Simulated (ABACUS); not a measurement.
# AlAs (F-43m) in ABACUS: single point with PBE

Aim: the single point of AlAs with PBE.

All numbers are computed with ABACUS 3.10.1; they aren't measurements. Logs are shortened: lines on timing, memory, paths and dates and some standing lists are left out, and cuts for length are marked.

## 1. Starting point

It takes space group F-43m (No. 216, cubic). The conventional cell has a = 5.661 Å, b = 5.661 Å, c = 5.661 Å, α = 90.00°, β = 90.00°, γ = 90.00°. Around As (site symmetry -43m) lie 4 Al at 2.45 Å. Al (site symmetry -43m) has 4 As at 2.45 Å as nearest neighbours.

## 2. Single point, PBE

Contents of INPUT:

```
INPUT_PARAMETERS
suffix              AlAs
calculation         scf
basis_type          lcao
pseudo_dir          ./
orbital_dir         ./
symmetry            1
dft_functional      pbe
ecutwfc             100
pseudo_rcut         10
nspin               1
nbands              13
ks_solver           genelpa
smearing_method     fd
smearing_sigma      0.00367493
scf_thr             1e-07
scf_nmax            100
mixing_type         broyden
mixing_beta         0.7
cal_force           1
cal_stress          1
out_mul             1
out_chg             1
out_pot             2
out_elf             1
```

Contents of STRU:

```
ATOMIC_SPECIES
As 74.9216 As.upf
Al 26.9815 Al.upf

NUMERICAL_ORBITAL
As_confined-atom_7au_1s1p1d.orb
Al_confined-atom_8au_1s1p.orb

LATTICE_CONSTANT
1.8897261246

LATTICE_VECTORS
0.0000000000 2.8304000000 2.8304000000
2.8304000000 0.0000000000 2.8304000000
2.8304000000 2.8304000000 0.0000000000

ATOMIC_POSITIONS
Direct

As
0.0
1
0.7500000000 0.7500000000 0.7500000000 1 1 1

Al
0.0
1
0.0000000000 0.0000000000 0.0000000000 1 1 1
```

Contents of KPT:

```
K_POINTS
0
Gamma
8 8 8 0 0 0
```

Potentials or basis: PseudoDojo NC SR 0.4.1 PBE standard, SZ LCAO (the cutoffs set its grid).

Command:

```console
$ OMP_NUM_THREADS=1 mpirun -np 4 abacus > log
```

running log:

```text
ABACUS v3.10.1

               Atomic-orbital Based Ab-initio Computation at UStc

 ------------------------------------------------------------------------------------

 READING GENERAL INFORMATION
                           global_out_dir = OUT.AlAs/
                           global_in_card = INPUT
                               pseudo_dir = ./
[... 8 lines left out ...]

 READING ATOM TYPE 1
                               atom label = As
                      L=0, number of zeta = 1
                      L=1, number of zeta = 1
                      L=2, number of zeta = 1
             number of atom for this type = 1

 READING ATOM TYPE 2
                               atom label = Al
                      L=0, number of zeta = 1
                      L=1, number of zeta = 1
             number of atom for this type = 1

                        TOTAL ATOM NUMBER = 2
DIRECT COORDINATES
    atom                   x                   y                   z     mag                  vx                  vy                  vz
taud_As1            0.7500000000        0.7500000000        0.7500000000  0.0000        0.0000000000        0.0000000000        0.0000000000
taud_Al1            0.0000000000        0.0000000000        0.0000000000  0.0000        0.0000000000        0.0000000000        0.0000000000

                          Volume (Bohr^3) = 306.034
                             Volume (A^3) = 45.3495

 Lattice vectors: (Cartesian coordinate: in unit of a_0)
                   +0             +2.8304             +2.8304
              +2.8304                  +0             +2.8304
              +2.8304             +2.8304                  +0
 Reciprocal vectors: (Cartesian coordinate: in unit of 2 pi/a_0)
            -0.176653           +0.176653           +0.176653
            +0.176653           -0.176653           +0.176653
            +0.176653           +0.176653           -0.176653
 The esolver type has been set to : ksdft_lcao

                PAO radial cut off (Bohr) = 10

 Read in pseudopotential file is As.upf
                     pseudopotential type = NC
          exchange-correlation functional = PBE
                 nonlocal core correction = 1
                        valence electrons = 15
                                     lmax = 2
                           number of zeta = 3
[... 7 lines left out ...]
                PAO radial cut off (Bohr) = 10

 Read in pseudopotential file is Al.upf
                     pseudopotential type = NC
          exchange-correlation functional = PBE
                 nonlocal core correction = 1
                        valence electrons = 3
                                     lmax = 2
                           number of zeta = 2
                     number of projectors = 6
                           L of projector = 0
                           L of projector = 0
                           L of projector = 1
                           L of projector = 1
                           L of projector = 2
                           L of projector = 2
     initial pseudo atomic orbital number = 13

 SETUP THE ELECTRONS NUMBER
            electron number of element As = 15
      total electron number of element As = 15
            electron number of element Al = 3
      total electron number of element Al = 3
            AUTOSET number of electrons:  = 18
                           occupied bands = 9
                                   NLOCAL = 13
                                   NBANDS = 13
                                   NBANDS = 13
                                   NLOCAL = 13

%%%%%%%%%%%%%%%%%%%%%%%%%%%%%%%%%%%%%%%%%%%%%%%%%%%%%%%%%%%%%%%%%%%%%%%%%%%%%%%%%%%%%%%%%%%%%%%%%%%%%%%%%%
 Warning: the number of valence electrons in pseudopotential > 5 for As: [Ar] 3d10 4s2 4p3
 Pseudopotentials with additional electrons can yield (more) accurate outcomes, but may be less efficient.
 If you're confident that your chosen pseudopotential is appropriate, you can safely ignore this warning.
%%%%%%%%%%%%%%%%%%%%%%%%%%%%%%%%%%%%%%%%%%%%%%%%%%%%%%%%%%%%%%%%%%%%%%%%%%%%%%%%%%%%%%%%%%%%%%%%%%%%%%%%%%

 SETUP THE PLANE WAVE BASIS
 energy cutoff for charge/potential (unit:Ry) = 400
            fft grid for charge/potential = [ 50, 50, 50 ]
                        fft grid division = [ 5, 5, 5 ]
        big fft grid for charge/potential = [ 10, 10, 10 ]
                                     nbxx = 300
                                     nrxx = 37500

 SETUP PLANE WAVES FOR CHARGE/POTENTIAL
                    number of plane waves = 41151
                         number of sticks = 1573

 PARALLEL PW FOR CHARGE/POTENTIAL
     PROC   COLUMNS(POT)             PW
        1            394          10289
        2            393          10287
        3            393          10288
        4            393          10287
 --------------- sum -------------------
        4           1573          41151
                            number of |g| = 388
                                  max |g| = 36.0747
                                  min |g| = 0

----------- Double Check Mixing Parameters Begin ------------
mixing_type: broyden
mixing_beta: 0.7
mixing_gg0: 1
mixing_gg0_min: 0.1
mixing_ndim: 8
----------- Double Check Mixing Parameters End ------------

 LATTICE VECTORS: (CARTESIAN COORDINATE: IN UNIT OF A0)
                   +0             +2.8304             +2.8304
              +2.8304                  +0             +2.8304
[... 25 lines left out ...]
                                       C6 = 0
                                       S1 = 6
                                       S3 = 0
                                       S4 = 6
                                       S6 = 0
                              POINT GROUP = T_d
                                       C2 = 3
                                       C3 = 8
                                       C4 = 0
                                       C6 = 0
                                       S1 = 6
                                       S3 = 0
                                       S4 = 6
                                       S6 = 0
               POINT GROUP IN SPACE GROUP = T_d

 SETUP K-POINTS
                                    nspin = 1
                   Input type of k points = Monkhorst-Pack(Gamma)
                                   nkstot = 512
                       right hand lattice = 1
(for reciprocal lattice: )
                             BRAVAIS TYPE = 2
                     BRAVAIS LATTICE NAME = 02. Cubic I (body-centered)
                                    ibrav = 2
                       right hand lattice = 1
(for k-lattice: )
                             BRAVAIS TYPE = 2
                     BRAVAIS LATTICE NAME = 02. Cubic I (body-centered)
                                    ibrav = 2
                       right hand lattice = 1
                        ROTATION MATRICES = 48
                               nkstot_ibz = 29
K-POINTS REDUCTION ACCORDING TO SYMMETRY
     IBZ    DIRECT_X    DIRECT_Y    DIRECT_Z  WEIGHT  ibz2bz
       1  0.00000000  0.00000000  0.00000000  0.0020       0
       2  0.12500000  0.12500000  0.12500000  0.0156       1
       3  0.25000000  0.25000000  0.25000000  0.0156       2
       4  0.37500000  0.37500000  0.37500000  0.0156       3
       5  0.50000000  0.50000000  0.50000000  0.0078       4
       6  0.12500000  0.12500000  0.00000000  0.0117       9
[... 21 lines left out ...]
      28 -0.12500000  0.50000000  0.37500000  0.0234     101
      29  0.50000000  0.25000000 -0.25000000  0.0117     166

                               nkstot now = 29
[... K-POINTS DIRECT COORDINATES: 29 rows ...]

           k-point number in this process = 29
       minimum distributed K point number = 29
[... stars of the k points ...]

[... K-POINTS CARTESIAN COORDINATES: 29 rows ...]

[... K-POINTS DIRECT COORDINATES: 29 rows ...]

 SETUP PLANE WAVES FOR WAVE FUNCTIONS
     energy cutoff for wavefunc (unit:Ry) = 100
              fft grid for wave functions = [ 50, 50, 50 ]
                    number of plane waves = 6423
                         number of sticks = 451

 PARALLEL PW FOR WAVE FUNCTIONS
     PROC   COLUMNS(POT)             PW
        1            113           1607
        2            113           1606
        3            113           1606
        4            112           1604
 --------------- sum -------------------
        4            451           6423

 SET NONLOCAL PSEUDOPOTENTIAL PROJECTORS
[... 6 lines left out ...]

 SETUP SEARCHING RADIUS FOR PROGRAM TO SEARCH ADJACENT ATOMS
                  longest orb rcut (Bohr) = 8
   longest nonlocal projector rcut (Bohr) = 1.82
                     search radius (Bohr) = 19.6
              searching radius is (Bohr)) = 19.6
         searching radius unit is (Bohr)) = 1.89
                         PeriodicBoundary = 1
                        Radius(unit:lat0) = 10.4
                                   glayer = [ 5, 5, 5 ]
                             glayer_minus = [ 4, 4, 4 ]

Find the coordinate range of the input atom(unit:lat0).
                                  min_tau = [ -22.6, -22.6, -22.6 ]
                                  max_tau = [ 26.9, 26.9, 26.9 ]
                                BoxNumber = [ 9, 9, 9 ]

 SETUP EXTENDED REAL SPACE GRID FOR GRID INTEGRATION
                          real space grid = [ 50, 50, 50 ]
                 big cell numbers in grid = [ 10, 10, 10 ]
             meshcell numbers in big cell = [ 5, 5, 5 ]
                        extended fft grid = [ 13, 13, 13 ]
                dimension of extened grid = [ 37, 37, 37 ]
                            UnitCellTotal = 125
              Atom number in sub-FFT-grid = 2
    Local orbitals number in sub-FFT-grid = 13
                                ParaV.nnr = 3051
                                 init_chg = atomic

 LCAO ALGORITHM --------------- ION=   1  ELEC=   1--------------------------------

 Density error is 0.0557797270648
----------------------------------------------------------
     Energy           Rydberg                 eV
----------------------------------------------------------
 E_KohnSham     -216.7349132443      -2948.8297756584
 E_Harris       -214.8748778313      -2923.5226955597
 E_Fermi        0.5534665386         7.5302985776
----------------------------------------------------------
[... 69 lines left out ...]
 Density error is 1.86276021384e-08
----------------------------------------------------------
     Energy           Rydberg                 eV
----------------------------------------------------------
 E_KohnSham     -216.7430114186      -2948.9399569720
 E_KS(sigma->0) -216.7430114186      -2948.9399569720
 E_Harris       -216.7430105131      -2948.9399446520
 E_band         -19.5324182033       -265.7521832844
 E_one_elec     -134.7635767679      -1833.5525269041
 E_Hartree      74.7422032402        1016.9198451409
 E_xc           -49.6829118459       -675.9706943354
 E_Ewald        -107.0387260450      -1456.3365808733
 E_entropy(-TS) -0.0000000000        -0.0000000000
 E_descf        0.0000000000         0.0000000000
 E_exx          0.0000000000         0.0000000000
 E_Fermi        0.5881980768         8.0028453976
----------------------------------------------------------

 charge density convergence is achieved
 final etot is -2948.939957 eV
 EFERMI = 8.0028453976 eV
The vacuum level is 8.7250202705 eV

 STATE ENERGY(eV) AND OCCUPATIONS    NSPIN == 1
 1/29 kpoint (Cartesian) = 0.0000 0.0000 0.0000 (1262 pws)
       1       -28.0157     0.00390625
       2       -28.0157     0.00390625
       3       -28.0157     0.00390625
       4       -27.9949     0.00390625
       5       -27.9949     0.00390625
       6       -5.46567     0.00390625
       7        6.67201     0.00390625
       8        6.67201     0.00390625
       9        6.67201     0.00390625
      10        9.04424    3.51832e-12
      11        11.1392    2.23704e-30
      12        11.1392    2.23704e-30
      13        11.1392    2.23704e-30
[... 61 lines left out ...]
 6/29 kpoint (Cartesian) = 0.0000 0.0000 0.044163 (1271 pws)
       1       -28.0158      0.0234375
       2       -28.0153      0.0234375
       3       -28.0153      0.0234375
       4       -27.9950      0.0234375
       5       -27.9948      0.0234375
       6       -5.25786      0.0234375
       7        5.20116      0.0234375
       8        6.07110      0.0234375
       9        6.07110      0.0234375
      10        10.4731    8.20155e-24
      11        10.8822    2.29073e-27
      12        12.2719    1.94689e-39
      13        12.2719    1.94689e-39

[... levels at 23 further k points ...]

 correction force for each atom along direction 1 is -0.00673005
 correction force for each atom along direction 2 is -0.00394056
 correction force for each atom along direction 3 is 0.00123314
------------------------------------------------------------------------------------------
 TOTAL-FORCE (eV/Angstrom)
------------------------------------------------------------------------------------------
                       As1         0.0000000000         0.0000000000         0.0000000000
                       Al1         0.0000000000         0.0000000000         0.0000000000
------------------------------------------------------------------------------------------

----------------------------------------------------------------
 TOTAL-STRESS (KBAR)
----------------------------------------------------------------
        82.8481489228        -0.0000000000        -0.0000000000
         0.0000000000        82.8481489228        -0.0000000000
         0.0000000000        -0.0000000000        82.8481489228
----------------------------------------------------------------
 TOTAL-PRESSURE: 82.848149 KBAR

 --------------------------------------------
 !FINAL_ETOT_IS -2948.9399569719739702 eV
 --------------------------------------------
```

Run time: 2.7 s. Hardware: 4 MPI ranks of Intel Xeon at 2.80GHz (Skylake/Cascade Lake), shared host; peak memory 0.36 GiB.

These settings aren't checked as converged: the numbers below hold their error.

Results:

| Property | Result |
| --- | --- |
| Free energy | -2948.9400 eV |
| Pressure | 8.3 GPa |
| Band gap on the k mesh | 2.37 eV, direct |
| Mulliken charges | As -0.42; Al +0.42 e |

Caveat: the atomic orbitals were generated for these runs and aren't a published set; Mulliken charges move with the basis; the basis of atomic orbitals isn't converged, which shifts pressures, moduli and gaps.
